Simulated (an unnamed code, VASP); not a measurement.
# C (Diamond) in two plane-wave programs, part 2 of 2

One calculation is typed for both programs; each brings its own data sets. How far apart do they land? The cell is taken from a series of runs on this material, whose earlier steps may have relaxed, scaled, displaced or heated it; both programs get it as it stands.

VASP 6.6.1 and the unnamed code.

So far. Step 5 (VASP: single point, PBE, pair 2): The run ends at a pressure of 11.76 GPa.

## 6. The unnamed code: single point, PBE, pair 2

Level of this step: the unnamed code beside VASP: Kohn-Sham DFT, plane waves, PBE (unnamed code).

The same cell, functional and mesh now go to the unnamed code, which takes its cutoff from its data sets.

The cell is taken from a series of runs on this material, whose earlier steps may have relaxed, scaled, displaced or heated it; both programs get it as it stands.

File input.yaml:

```yaml
crystal:
  lattice:
    - [0.0, 1.7714007132, 1.7714007132]
    - [1.7714007132, 0.0, 1.7714007132]
    - [1.7714007132, 1.7714007132, 0.0]
  atoms:
    - { symbol: C, position: [0.75, 0.75, 0.75] }
    - { symbol: C, position: [0.5, 0.5, 0.5] }
kpoints:
  mp_grid: { grid: [11, 11, 11] }
scf:
  occupations: { method: fixed }
hamiltonian:
  xc: pbe
  pseudopotentials: { kind: paw }
output:
  optics:
    e_range: [0, 14]
    de: 0.05
    sigma: 0.1
    nscf_kmesh: { grid: [12, 12, 12] }
    bands: { spectra_wanted_up_to: 14 }
```

The run is started by

```console
> dft run input.yaml --threads 4 --pin off --max-ram 8192MiB --backend cpu --events-out ev --progress --plain --runs-dir out
```

Numbers of over 12 decimals in the logs are rounded to 6 here.

What it wrote:

```text
[...]
Crystal: 2 atoms, lattice volume = 11.117 Å³
Basis set: ecut = 420 eV, 229 PW (Γ)
Bands: 8, of which v1, the nominal top of the filled ones, is band 4 counted from 1 (3 counted from 0)
Symmetry: 48 space group operations
[...]
k-points: 56 of 1331
[...]
SCF iter   1: F=—  HF=-501.606324 eV  |F-HF|=—  |Δ(HF+E_count)|=         —  Δρ=1.76e-3  dr2=5.25e-5  ethr=1.77e-3  ⟨swp⟩=3.9  Hψ=2651  notcnv=0  defer=89
[...]
SCF iter   6: F=-501.606519 eV  HF=-501.606519 eV  |F-HF|=7.96e-13  |Δ(HF+E_count)|=  1.52e-10  Δρ=3.34e-7  dr2=4.51e-12  ethr=1.00e-12  ⟨swp⟩=2.4  Hψ=2055  notcnv=0
SCF 1 converged in 6 iterations: F = -501.606519 eV  dr2 = 4.51e-12
[...]
NSCF: frozen V_eff on 72 k-points
[...]
SCF converged after 6 iterations
Free energy (F): -501.606519 eV
[...]
Internal energy: -501.606519 eV  (E = F + TS)
E sigma→0 (E₀):  -501.606519 eV
Fermi energy:    13.683052 eV
[...]
--- Band table (eV; the first three rows and the last of 56) ---
[...]
```

It took 3.3 s on 4 threads of Intel Xeon at 2.50GHz (Skylake/Cascade Lake), shared host; peak memory 0.46 GiB.

## 7. Side by side

The two programs side by side:

```
              quantity  unnamed  VASP  difference
gap on the k mesh (eV)   4.182  4.173      +0.009
```

A gap on the mesh is an upper bound, since the band edges may lie between its points.

## 8. The unnamed code: single point, PBE, pair 3

With cell and atoms fixed, the geometry can't cause a difference; cores, projectors, grids and the points listed under the comparison can. The cell compared in this pair holds 11.57 Å³, against 11.12 Å³ for the pair before.

The cell is taken from a series of runs on this material, whose earlier steps may have relaxed, scaled, displaced or heated it; both programs get it as it stands.

input.yaml, the sections that differ from step 6:

```yaml
crystal:
  lattice:
    - [0.0, 1.7951807415, 1.7951807415]
    - [1.7951807415, 0.0, 1.7951807415]
    - [1.7951807415, 1.7951807415, 0.0]
  atoms:
    - { symbol: C, position: [0.75, 0.75, 0.75] }
    - { symbol: C, position: [0.5, 0.5, 0.5] }
# kpoints, scf, hamiltonian, output: as in step 6
```

What it wrote:

```text
[...]
Crystal: 2 atoms, lattice volume = 11.571 Å³
Basis set: ecut = 420 eV, 229 PW (Γ)
Bands: 8, of which v1, the nominal top of the filled ones, is band 4 counted from 1 (3 counted from 0)
Symmetry: 48 space group operations
[...]
k-points: 56 of 1331
[...]
SCF iter   1: F=—  HF=-501.611917 eV  |F-HF|=—  |Δ(HF+E_count)|=         —  Δρ=1.99e-3  dr2=1.94e-4  ethr=1.77e-3  ⟨swp⟩=3.9  Hψ=2636  notcnv=0  defer=88
[...]
SCF iter   7: F=-501.611961 eV  HF=-501.611961 eV  |F-HF|=5.68e-14  |Δ(HF+E_count)|=  1.11e-11  Δρ=5.03e-8  dr2=2.08e-13  ethr=1.00e-12  ⟨swp⟩=3.2  Hψ=1584  notcnv=0
SCF 1 converged in 7 iterations: F = -501.611961 eV  dr2 = 2.08e-13
[...]
SCF converged after 7 iterations
Free energy (F): -501.611961 eV
[...]
Internal energy: -501.611961 eV  (E = F + TS)
E sigma→0 (E₀):  -501.611961 eV
Fermi energy:    12.962958 eV
[...]
--- Band table (eV; the first three rows and the last of 56) ---
[...]
```

The job ended after 3.8 s (4 threads of Intel Xeon at 2.50GHz (Skylake/Cascade Lake), shared host; peak memory 0.45 GiB).

## 9. VASP: single point, PBE, pair 3

The same cell, functional and mesh now go to VASP, with its own data sets.

File INCAR:

```
SYSTEM = C
PREC = Accurate
ENCUT = 520
EDIFF = 1E-06
NELM = 120
ISMEAR = 0
SIGMA = 0.01
LREAL = .FALSE.
ALGO = Normal
GGA = PE
NBANDS = 10
LORBIT = 11
LWAVE = .FALSE.
LCHARG = .FALSE.
ISIF = 2
LASPH = .TRUE.
GGA_COMPAT = .FALSE.
EFERMI = MIDGAP
```

File POSCAR:

```
C
1.0
    0.0000000000      1.7951807415      1.7951807415
    1.7951807415      0.0000000000      1.7951807415
    1.7951807415      1.7951807415      0.0000000000
C
2
Direct
    0.7500000000      0.7500000000      0.7500000000
    0.5000000000      0.5000000000      0.5000000000
```

File KPOINTS:

```
Automatic mesh
0
Gamma
11 11 11
0 0 0
```

The projector-augmented-wave data sets are C (PBE family, release 64).

The run is started by

```console
> mpirun -np 1 vasp_std
```

What it wrote:

```text
[... set-up lines as in an earlier step ...]
 entering main loop
       N       E                     dE             d eps       ncg     rms          rms(c)
DAV:   1     0.637234807209E+00    0.63723E+00   -0.48693E+03  1162   0.769E+02
DAV:   2    -0.184373892562E+02   -0.19075E+02   -0.18371E+02  1538   0.126E+02
DAV:   3    -0.187834058374E+02   -0.34602E+00   -0.34539E+00  1334   0.140E+01
DAV:   4    -0.187840201876E+02   -0.61435E-03   -0.61432E-03  1224   0.705E-01
[...]
DAV:   9    -0.181829253520E+02   -0.37403E-04   -0.66187E-05  1380   0.693E-02    0.235E-02
DAV:  10    -0.181829451708E+02   -0.19819E-04   -0.16006E-05  1164   0.381E-02    0.504E-03
DAV:  11    -0.181829452069E+02   -0.36090E-07   -0.19870E-07   990   0.441E-03
   1 F= -.18182945E+02 E0= -.18182945E+02  d E =0.000000E+00
```

Parts of OUTCAR (step 9):

```text
  Total       -0.4340678     -0.4340678     -0.4340678     -0.0000000      0.0000000     -0.0000000
  in kB      -60.1054180    -60.1054180    -60.1054180     -0.0000000      0.0000000     -0.0000000
  external PRESSURE =     -60.1054180 kB  Pullay stress =       0.0000000 kB

 POSITION                                       TOTAL-FORCE (eV/Angst)
 -----------------------------------------------------------------------------------
      2.69277      2.69277      2.69277         0.000000     -0.000000     -0.000000
      1.79518      1.79518      1.79518         0.000000      0.000000      0.000000
 -----------------------------------------------------------------------------------
    total drift:                                0.000000     -0.000000      0.000000

  FREE ENERGIE OF THE ION-ELECTRON SYSTEM (eV)
  ---------------------------------------------------
  free  energy   TOTEN  =       -18.1829452069 eV

  energy  without entropy=      -18.1829452069  energy(sigma->0) =      -18.18294521

[... 1 part as in an earlier step ...]

[... 2 further parts left out ...]
[key lines of the parts left out:]
E-fermi :  11.4879
```

The run ends at a pressure of -6.01 GPa.

## 10. Side by side

The two programs side by side:

```
              quantity  unnamed  VASP  difference
gap on the k mesh (eV)   4.091  4.085      +0.006
```

A gap on the mesh is an upper bound, since the band edges may lie between its points.

## 11. What came out

```
difference in gap on the k mesh (single point, PBE, pair 1) : 0.0069 eV
difference in gap on the k mesh (single point, PBE, pair 2) : 0.0086 eV
difference in gap on the k mesh (single point, PBE, pair 3) : 0.0064 eV
```

**Reading.** The difference in gap on the k mesh is 0.0086 eV (single point, PBE, pair 2), within the 0.08 eV picked in this series as the mark of a large difference. 5 further pairs of this series are not shown here. Such differences can come from data sets, numerical settings and the points named under the comparisons, not from the functional's error against experiment.

[Lines on the potential files, build, host, timing and source positions are cut from VASP's logs without a mark.]

[Logs are printed without paths, hosts, clocks, repeated set-up lines and the standing remarks that a program may print on its own settings, such as how far it seeks lower states.]

[Hosts, paths, dates, database ids (printed as entryN), source tags and the programs' standing remarks are cut or masked in the printed files.]

[VASP runs that did not converge can be left out without a line of their own.]
